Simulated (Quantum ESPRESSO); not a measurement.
SrAlGeH:

```
Sr Ge Al H
1.0
     4.26579    0.00000    0.00000
    -2.13290    3.69428    0.00000
     0.00000    0.00000    4.96727
Sr Ge Al H
1 1 1 1
Direct
  0.33333 0.66667 0.00460
  0.66667 0.33333 0.56130
  0.00000 0.00000 0.45805
  0.00000 0.00000 0.10525
```

The cell comes from a database or a generator and needn't be the stable form of this composition.

```yaml
Program: Quantum ESPRESSO 7.5
Task: single point
Functional: PBE
Potentials_or_basis: SSSP 1.3 efficiency PBE
Cutoff: 816 eV
Density_cutoff: 6531 eV
k_mesh: 7 × 7 × 6
Occupations: fermi-dirac, width 0.05 eV
Spin: no spin polarisation
```

On this cell: pressure 0.1 GPa; largest force 0.046 eV/Å; band gap on the k mesh 0.70 eV, indirect (least direct gap 1.35 eV).

The same run follows on a disturbed copy (atoms moved at random, drawn with an rms of 0.05 Å):

```
Sr Ge Al H
1.0
     4.26579    0.00000    0.00000
    -2.13290    3.69428    0.00000
     0.00000    0.00000    4.96727
Sr Ge Al H
1 1 1 1
Direct
  0.34712 0.67804 0.00140
  0.67034 0.33584 0.56116
  0.99609 0.99917 0.45421
  0.98775 0.99032 0.10030
```

Task: What changes?

Result: The energy moves by +3.7 meV/atom; pressure 0.2 GPa; largest force 0.263 eV/Å; band gap on the k mesh 0.69 eV, indirect (least direct gap 1.29 eV).

Forces in eV/Å, atoms in the order of the input:
```
Sr  -0.179 -0.170 -0.047
Ge  -0.185 -0.089 -0.036
Al   0.231  0.125  0.005
H    0.133  0.134  0.077
```

Stress tensor (GPa, compression positive):
```
 0.30  0.02 -0.15
 0.02  0.15 -0.17
-0.15 -0.17  0.05
```

Caveats: an odd mesh through Γ misses points on the zone boundary, where band edges often lie.

Run times: of two timed runs behind this (PBE single point; inputs of 4 atoms), the shorter needed 87 s of wall time and the longer 3.7 min, on one thread of Arm Neoverse V1. Launch command of the longer: `OMP_NUM_THREADS=1 pw.x -in pw.in > pw.out`. The hosts were shared, so the times are rough.
